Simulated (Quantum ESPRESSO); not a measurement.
# AlP (F-43m) in Quantum ESPRESSO: notebook

One crystal, AlP, is run at these levels: PBEsol, r2SCAN; tasks: band structure, single point, equation of state.

Everything below comes from runs of Quantum ESPRESSO 7.5. Logs are shortened: lines on timing, memory, paths and dates and some standing lists are left out, and cuts for length are marked.

**The experiment to reproduce.**

A printed reference work, data compilation reports, for a bulk crystal of AlP at 4.2 K: band gap 2.505 eV (indirect).

How close the calculation comes is told below.

## (1) Starting point

The structure is cubic, space group F-43m (No. 216). Conventional cell: a = 5.451 Å, b = 5.451 Å, c = 5.451 Å, α = 90.00°, β = 90.00°, γ = 90.00°. P (site symmetry -43m) has 4 Al at 2.36 Å as nearest neighbours. Around Al (site symmetry -43m) lie 4 P at 2.36 Å.

## (2) Band structure, PBEsol

pw.in reads:

```
&CONTROL
  calculation = 'scf'
  prefix = 'pwscf'
  outdir = './tmp'
  pseudo_dir = './pseudo'
  tprnfor = .true.
  tstress = .true.
  disk_io = 'low'
/
&SYSTEM
  ibrav = 0
  A = 3.85443906
  nat = 2
  ntyp = 2
  ecutwfc = 44
  nbnd = 9
  occupations = 'smearing'
  smearing = 'fd'
  degauss = 0.00367493
/
&ELECTRONS
  conv_thr = 4d-10
  electron_maxstep = 120
  mixing_beta = 0.5
/
ATOMIC_SPECIES
P     30.9738 P.upf
Al    26.9815 Al.upf
CELL_PARAMETERS alat
   0.0000000000    0.7071067820    0.7071067820
   0.7071067820    0.0000000000    0.7071067820
   0.7071067820    0.7071067820    0.0000000000
ATOMIC_POSITIONS alat
P      1.0606601729    1.0606601729    1.0606601729
Al     0.0000000000    0.0000000000    0.0000000000
K_POINTS automatic
8 8 8 0 0 0
```

bands.in reads:

```
&CONTROL
  calculation = 'bands'
  prefix = 'pwscf'
  outdir = './tmp'
  pseudo_dir = './pseudo'
  disk_io = 'low'
  verbosity = 'high'
/
&SYSTEM
  ibrav = 0
  A = 3.85443906
  nat = 2
  ntyp = 2
  ecutwfc = 44
  nbnd = 9
  occupations = 'smearing'
  smearing = 'fd'
  degauss = 0.00367493
/
&ELECTRONS
  conv_thr = 1d-08
  electron_maxstep = 120
  mixing_beta = 0.5
  diago_full_acc = .true.
/
ATOMIC_SPECIES
P     30.9738 P.upf
Al    26.9815 Al.upf
CELL_PARAMETERS alat
   0.0000000000    0.7071067820    0.7071067820
   0.7071067820    0.0000000000    0.7071067820
   0.7071067820    0.7071067820    0.0000000000
ATOMIC_POSITIONS alat
P      1.0606601729    1.0606601729    1.0606601729
Al     0.0000000000    0.0000000000    0.0000000000
K_POINTS crystal
60
 0.0000000000  0.0000000000  0.0000000000 1
 0.0625000000  0.0000000000  0.0625000000 1
 0.1250000000  0.0000000000  0.1250000000 1
 0.1875000000  0.0000000000  0.1875000000 1
 0.2500000000  0.0000000000  0.2500000000 1
 0.3125000000  0.0000000000  0.3125000000 1
 0.3750000000  0.0000000000  0.3750000000 1
 0.4375000000  0.0000000000  0.4375000000 1
 0.5000000000  0.0000000000  0.5000000000 1
 0.5000000000  0.0625000000  0.5625000000 1
 0.5000000000  0.1250000000  0.6250000000 1
 0.5000000000  0.1875000000  0.6875000000 1
 0.5000000000  0.2500000000  0.7500000000 1
 0.4375000000  0.3125000000  0.7500000000 1
 0.3750000000  0.3750000000  0.7500000000 1
 0.3375000000  0.3375000000  0.6750000000 1
 0.3000000000  0.3000000000  0.6000000000 1
 0.2625000000  0.2625000000  0.5250000000 1
 0.2250000000  0.2250000000  0.4500000000 1
 0.1875000000  0.1875000000  0.3750000000 1
 0.1500000000  0.1500000000  0.3000000000 1
 0.1125000000  0.1125000000  0.2250000000 1
 0.0750000000  0.0750000000  0.1500000000 1
 0.0375000000  0.0375000000  0.0750000000 1
 0.0000000000  0.0000000000  0.0000000000 1
 0.0625000000  0.0625000000  0.0625000000 1
 0.1250000000  0.1250000000  0.1250000000 1
 0.1875000000  0.1875000000  0.1875000000 1
 0.2500000000  0.2500000000  0.2500000000 1
 0.3125000000  0.3125000000  0.3125000000 1
 0.3750000000  0.3750000000  0.3750000000 1
 0.4375000000  0.4375000000  0.4375000000 1
 0.5000000000  0.5000000000  0.5000000000 1
 0.5250000000  0.4500000000  0.5250000000 1
 0.5500000000  0.4000000000  0.5500000000 1
 0.5750000000  0.3500000000  0.5750000000 1
 0.6000000000  0.3000000000  0.6000000000 1
 0.6250000000  0.2500000000  0.6250000000 1
 0.5833333333  0.2500000000  0.6666666667 1
 0.5416666667  0.2500000000  0.7083333333 1
 0.5000000000  0.2500000000  0.7500000000 1
 0.5000000000  0.2857142857  0.7142857143 1
 0.5000000000  0.3214285714  0.6785714286 1
 0.5000000000  0.3571428571  0.6428571429 1
 0.5000000000  0.3928571429  0.6071428571 1
 0.5000000000  0.4285714286  0.5714285714 1
 0.5000000000  0.4642857143  0.5357142857 1
 0.5000000000  0.5000000000  0.5000000000 1
 0.4821428571  0.4821428571  0.5357142857 1
 0.4642857143  0.4642857143  0.5714285714 1
 0.4464285714  0.4464285714  0.6071428571 1
 0.4285714286  0.4285714286  0.6428571429 1
 0.4107142857  0.4107142857  0.6785714286 1
 0.3928571429  0.3928571429  0.7142857143 1
 0.3750000000  0.3750000000  0.7500000000 1
 0.6250000000  0.2500000000  0.6250000000 1
 0.5937500000  0.1875000000  0.5937500000 1
 0.5625000000  0.1250000000  0.5625000000 1
 0.5312500000  0.0625000000  0.5312500000 1
 0.5000000000  0.0000000000  0.5000000000 1
```

Potentials or basis: PseudoDojo 0.4.1 SR PBEsol standard.

Started as:

```sh
$ OMP_NUM_THREADS=1 pw.x -in pw.in > pw.out
$ OMP_NUM_THREADS=1 pw.x -in bands.in > bands.out
```

pw.out:

```text
This program is part of the open-source Quantum ESPRESSO suite
     for quantum simulation of materials; please cite
[... 9 lines left out ...]
     --------------------
     sticks:   dense  smooth     PW     G-vecs:    dense   smooth      PW
     Sum         649     649    199                10849    10849    1893

     Using Slab Decomposition

     bravais-lattice index     =            0
     lattice parameter (alat)  =       7.2838  a.u.
     unit-cell volume          =     273.2531 (a.u.)^3
     number of atoms/cell      =            2
     number of atomic types    =            2
     number of electrons       =         8.00
     number of Kohn-Sham states=            9
     kinetic-energy cutoff     =      44.0000  Ry
     charge density cutoff     =     176.0000  Ry
     scf convergence threshold =      4.0E-10
     mixing beta               =       0.5000
     number of iterations used =            8  plain     mixing
     Exchange-correlation= PBESOL
                           (   1   4  10   8   0   0   0)

     celldm(1)=   7.283834  celldm(2)=   0.000000  celldm(3)=   0.000000
     celldm(4)=   0.000000  celldm(5)=   0.000000  celldm(6)=   0.000000

     crystal axes: (cart. coord. in units of alat)
               a(1) = (   0.000000   0.707107   0.707107 )
               a(2) = (   0.707107   0.000000   0.707107 )
               a(3) = (   0.707107   0.707107   0.000000 )

     reciprocal axes: (cart. coord. in units 2 pi/alat)
               b(1) = ( -0.707107  0.707107  0.707107 )
               b(2) = (  0.707107 -0.707107  0.707107 )
               b(3) = (  0.707107  0.707107 -0.707107 )

     PseudoPot. # 1 for P  read from file:
     P.upf
     Pseudo is Norm-conserving + core correction, Zval =  5.0
     Generated using ONCVPSP code by D. R. Hamann
     Using radial grid of 1298 points,  6 beta functions with:
                l(1) =   0
                l(2) =   0
                l(3) =   1
                l(4) =   1
                l(5) =   2
                l(6) =   2

     PseudoPot. # 2 for Al read from file:
     Al.upf
     Pseudo is Norm-conserving + core correction, Zval =  3.0
     Generated using ONCVPSP code by D. R. Hamann
     Using radial grid of 1876 points,  6 beta functions with:
                l(1) =   0
                l(2) =   0
                l(3) =   1
                l(4) =   1
                l(5) =   2
                l(6) =   2

     atomic species   valence    mass     pseudopotential
     P                 5.00    30.97380     P ( 1.00)
     Al                3.00    26.98150     Al( 1.00)

     24 Sym. Ops. (no inversion) found

   Cartesian axes

     site n.     atom                  positions (alat units)
         1        P      tau(   1) = (   1.0606602   1.0606602   1.0606602  )
         2        Al     tau(   2) = (   0.0000000   0.0000000   0.0000000  )

     number of k points=    29  Fermi-Dirac smearing, width (Ry)=  0.0037
                       cart. coord. in units 2pi/alat
        k(    1) = (   0.0000000   0.0000000   0.0000000), wk =   0.0039062
        k(    2) = (   0.0883883   0.0883883  -0.0883883), wk =   0.0312500
        k(    3) = (   0.1767767   0.1767767  -0.1767767), wk =   0.0312500
        k(    4) = (   0.2651650   0.2651650  -0.2651650), wk =   0.0312500
        k(    5) = (  -0.3535534  -0.3535534   0.3535534), wk =   0.0156250
        k(    6) = (   0.1767767   0.0000000   0.0000000), wk =   0.0234375
[... 21 lines left out ...]
        k(   28) = (  -0.7071068   0.1767767   0.0000000), wk =   0.0468750
        k(   29) = (  -0.7071068   0.3535534   0.0000000), wk =   0.0234375

     Dense  grid:    10849 G-vectors     FFT dimensions: (  32,  32,  32)

     Initial potential from superposition of free atoms

     starting charge       7.9975, renormalised to       8.0000
     Starting wfcs are    8 randomized atomic wfcs +    1 random wfcs

     Self-consistent Calculation

     iteration #  1     ecut=    44.00 Ry     beta= 0.50
     Davidson diagonalization with overlap
     ethr =  1.00E-02,  avg # of iterations =  6.7

     total energy              =     -18.55401794 Ry
     estimated scf accuracy    <       0.08872052 Ry

     iteration #  2     ecut=    44.00 Ry     beta= 0.50
     Davidson diagonalization with overlap
     ethr =  1.11E-03,  avg # of iterations =  1.7

     total energy              =     -18.56637253 Ry
     estimated scf accuracy    <       0.00673304 Ry

     iteration #  3     ecut=    44.00 Ry     beta= 0.50
     Davidson diagonalization with overlap
     ethr =  8.42E-05,  avg # of iterations =  4.0

     total energy              =     -18.56656723 Ry
     estimated scf accuracy    <       0.00117241 Ry

     iteration #  4     ecut=    44.00 Ry     beta= 0.50
     Davidson diagonalization with overlap
     ethr =  1.47E-05,  avg # of iterations =  3.1

     total energy              =     -18.56664053 Ry
     estimated scf accuracy    <       0.00000986 Ry

     iteration #  5     ecut=    44.00 Ry     beta= 0.50
     Davidson diagonalization with overlap
     ethr =  1.23E-07,  avg # of iterations =  3.8

     total energy              =     -18.56664887 Ry
     estimated scf accuracy    <       0.00000222 Ry

     iteration #  6     ecut=    44.00 Ry     beta= 0.50
     Davidson diagonalization with overlap
     ethr =  2.77E-08,  avg # of iterations =  1.6

     total energy              =     -18.56664922 Ry
     estimated scf accuracy    <       0.00000002 Ry

     iteration #  7     ecut=    44.00 Ry     beta= 0.50
     Davidson diagonalization with overlap
     ethr =  2.35E-10,  avg # of iterations =  3.8

     total energy              =     -18.56664924 Ry
     estimated scf accuracy    <       0.00000002 Ry

     iteration #  8     ecut=    44.00 Ry     beta= 0.50
     Davidson diagonalization with overlap
     ethr =  2.12E-10,  avg # of iterations =  1.3

     End of self-consistent calculation

          k = 0.0000 0.0000 0.0000 (  1363 PWs)   bands (ev):

    -6.5352   5.0248   5.0248   5.0248   8.2394   9.5299   9.5299   9.5299
    13.8058

          k = 0.0884 0.0884-0.0884 (  1357 PWs)   bands (ev):

    -6.3609   3.7787   4.8740   4.8740   8.6618   9.8156   9.8156  10.0543
    13.2999

          k = 0.1768 0.1768-0.1768 (  1351 PWs)   bands (ev):

    -5.8693   1.8058   4.5760   4.5760   8.2758  10.1145  10.1145  11.8791
    13.2748

          k = 0.2652 0.2652-0.2652 (  1350 PWs)   bands (ev):

    -5.2058   0.1435   4.3387   4.3387   7.8976   9.9116   9.9116  13.0446
    14.6761

          k =-0.3536-0.3536 0.3536 (  1350 PWs)   bands (ev):

    -4.8271  -0.5805   4.2528   4.2528   7.7618   9.7641   9.7641  13.1176
    16.7370

          k = 0.1768 0.0000 0.0000 (  1355 PWs)   bands (ev):

    -6.3024   3.8963   4.5422   4.5422   8.8996   9.3522  10.3253  10.3253
    12.3673

          k = 0.2652 0.0884-0.0884 (  1346 PWs)   bands (ev):

    -5.9142   2.3748   4.1685   4.2387   8.6749   9.7479  10.7182  10.9157
    12.8059

          k = 0.3536 0.1768-0.1768 (  1339 PWs)   bands (ev):

    -5.2918   0.6933   3.7885   3.9582   8.4511   9.8450  10.8013  11.3878
    14.4863

          k =-0.2652-0.4419 0.4419 (  1350 PWs)   bands (ev):

    -4.7594  -0.3640   3.4123   3.9778   8.3587   9.6333  10.4240  13.0320
    14.9193

          k =-0.1768-0.3536 0.3536 (  1359 PWs)   bands (ev):

    -4.8927  -0.1192   3.2586   4.2113   8.5316   9.7336  10.2572  13.1620
    14.2188

          k =-0.0884-0.2652 0.2652 (  1348 PWs)   bands (ev):

    -5.5168   1.2191   3.4070   4.5735   8.9054  10.0678  10.2699  11.7259
    12.5604

          k = 0.0000-0.1768 0.1768 (  1365 PWs)   bands (ev):

    -6.0793   2.8082   3.9921   4.8805   9.2214   9.6693   9.9632  10.9919
    12.3746

          k = 0.3536 0.0000 0.0000 (  1355 PWs)   bands (ev):

    -5.6405   2.1083   3.7126   3.7126   7.7869   9.0066  12.0656  12.0656
    12.9422

          k = 0.4419 0.0884-0.0884 (  1345 PWs)   bands (ev):

    -5.1135   1.0153   3.0942   3.4468   7.6689   8.9168  12.0331  12.4728
    15.0387

          k =-0.1768-0.5303 0.5303 (  1348 PWs)   bands (ev):

    -4.5617   0.0718   2.3095   3.4513   7.7008  10.2541  11.8629  12.0864
    15.7551

          k =-0.0884-0.4419 0.4419 (  1339 PWs)   bands (ev):

    -4.4739  -0.0346   1.8694   3.7214   8.0406  11.1034  11.6738  12.6317
    14.3831

          k = 0.0000-0.3536 0.3536 (  1340 PWs)   bands (ev):

    -4.9537   0.6363   2.1378   4.1714   8.7063  11.0356  11.1695  11.5682
    12.5789

          k = 0.5303 0.0000 0.0000 (  1359 PWs)   bands (ev):

    -4.7186   0.4743   3.1035   3.1035   6.8431   7.7829  14.1515  14.1515
    15.4218

          k =-0.0884-0.6187 0.6187 (  1343 PWs)   bands (ev):

    -4.2960  -0.0598   2.3843   3.0378   6.9389   8.2167  14.2410  14.2902
    16.2675

          k = 0.0000-0.5303 0.5303 (  1350 PWs)   bands (ev):

    -4.1848  -0.0414   1.5265   3.2642   7.3325  10.0599  13.4282  13.7103
    14.3125

          k =-0.7071 0.0000 0.0000 (  1362 PWs)   bands (ev):

    -4.1549  -0.3337   2.8880   2.8880   6.4504   7.3900  16.0303  16.0305
    16.9942

          k = 0.3536 0.1768 0.0000 (  1343 PWs)   bands (ev):

    -5.4529   1.4897   3.0892   4.0950   8.7951   9.7852  10.3852  11.7871
    13.3042

          k =-0.2652-0.4419 0.6187 (  1346 PWs)   bands (ev):

    -4.8446   0.3631   2.5162   3.7025   8.8903   9.7389  10.9929  12.0726
    14.4361

          k =-0.1768-0.3536 0.5303 (  1356 PWs)   bands (ev):

    -4.5094  -0.2080   2.3818   3.5107   8.8883   9.4667  11.8598  12.6573
    13.9535

          k =-0.1768-0.5303 0.7071 (  1339 PWs)   bands (ev):

    -4.6111   0.3806   2.4712   2.9927   7.9076   8.8500  11.8313  14.0929
    15.1533

          k =-0.0884-0.4419 0.6187 (  1347 PWs)   bands (ev):

    -4.2456   0.0301   1.7703   2.8204   8.3074  10.2003  11.4595  13.3406
    14.5388

          k = 0.0000-0.3536 0.5303 (  1342 PWs)   bands (ev):

    -4.3722   0.1656   1.6133   3.1529   8.7779  10.5674  11.2099  12.9070
    14.0741

          k =-0.7071 0.1768 0.0000 (  1350 PWs)   bands (ev):

    -4.1291  -0.1630   2.3223   2.4661   7.5536   8.5295  13.6044  13.9976
    16.1754

          k =-0.7071 0.3536 0.0000 (  1348 PWs)   bands (ev):

    -4.1026   0.0715   1.7819   2.1420   9.2417  10.9389  11.0691  11.3210
    16.2384

     the Fermi energy is     5.7475 ev

!    total energy              =     -18.56664924 Ry
     estimated scf accuracy    <          1.5E-10 Ry
     smearing contrib. (-TS)   =      -0.00000000 Ry
     internal energy E=F+TS    =     -18.56664924 Ry

     The total energy is F=E-TS. E is the sum of the following terms:
     one-electron contribution =       3.35285189 Ry
     hartree contribution      =       1.80949762 Ry
     xc contribution           =      -6.26028820 Ry
     ewald contribution        =     -17.46871055 Ry

     convergence has been achieved in   8 iterations

     Forces acting on atoms (cartesian axes, Ry/au):

     atom    1 type  1   force =     0.00000000   -0.00000000   -0.00000000
     atom    2 type  2   force =    -0.00000000    0.00000000    0.00000000

     Total force =     0.000000     Total SCF correction =     0.000000

     Computing stress (Cartesian axis) and pressure

          total   stress  (Ry/bohr**3)                   (kbar)     P=        8.75
   0.00005946  -0.00000000  -0.00000000            8.75       -0.00       -0.00
   0.00000000   0.00005946  -0.00000000            0.00        8.75       -0.00
  -0.00000000  -0.00000000   0.00005946           -0.00       -0.00        8.75

=------------------------------------------------------------------------------=
   JOB DONE.
=------------------------------------------------------------------------------=
```

Run time: 10 s. Hardware: 1 thread of Arm Neoverse V2, shared host; peak memory 0.09 GiB.

What came out:

```
Free energy             : -252.6121 eV
Pressure                : 0.9 GPa
Band gap on the k mesh  : 1.43 eV, indirect (least direct gap 3.21 eV)
Band gap along the path : 1.43 eV, indirect (least direct gap 3.21 eV)
```

Levels at the corners of the path, in eV from the valence-band top:
| point | band 1 | band 2 | band 3 | band 4 | band 5 | band 6 | band 7 | band 8 | band 9 |
| --- | --- | --- | --- | --- | --- | --- | --- | --- | --- |
| Γ | -11.56 | 0.00 | 0.00 | 0.00 | 3.21 | 4.51 | 4.51 | 4.51 | 8.78 |
| X | -9.18 | -5.36 | -2.14 | -2.14 | 1.43 | 2.37 | 11.01 | 11.01 | 11.97 |
| W | -9.13 | -4.95 | -3.24 | -2.88 | 4.22 | 5.91 | 6.04 | 6.30 | 11.21 |
| K | -9.21 | -5.07 | -3.50 | -1.76 | 2.31 | 5.04 | 8.40 | 8.69 | 9.29 |
| Γ | -11.56 | 0.00 | 0.00 | 0.00 | 3.21 | 4.51 | 4.51 | 4.51 | 8.78 |
| L | -9.85 | -5.61 | -0.77 | -0.77 | 2.74 | 4.74 | 4.74 | 8.09 | 11.47 |
| U | -9.21 | -5.07 | -3.50 | -1.76 | 2.31 | 5.04 | 8.40 | 8.69 | 9.29 |
| W | -9.13 | -4.95 | -3.24 | -2.88 | 4.22 | 5.91 | 6.04 | 6.30 | 11.21 |
| L | -9.85 | -5.61 | -0.77 | -0.77 | 2.74 | 4.74 | 4.74 | 8.09 | 11.47 |
| K | -9.21 | -5.07 | -3.50 | -1.76 | 2.31 | 5.04 | 8.40 | 8.69 | 9.29 |
| U | -9.21 | -5.07 | -3.50 | -1.76 | 2.31 | 5.04 | 8.40 | 8.69 | 9.29 |
| X | -9.18 | -5.36 | -2.14 | -2.14 | 1.43 | 2.37 | 11.01 | 11.01 | 11.97 |

(Continued in part 2 of 3.)
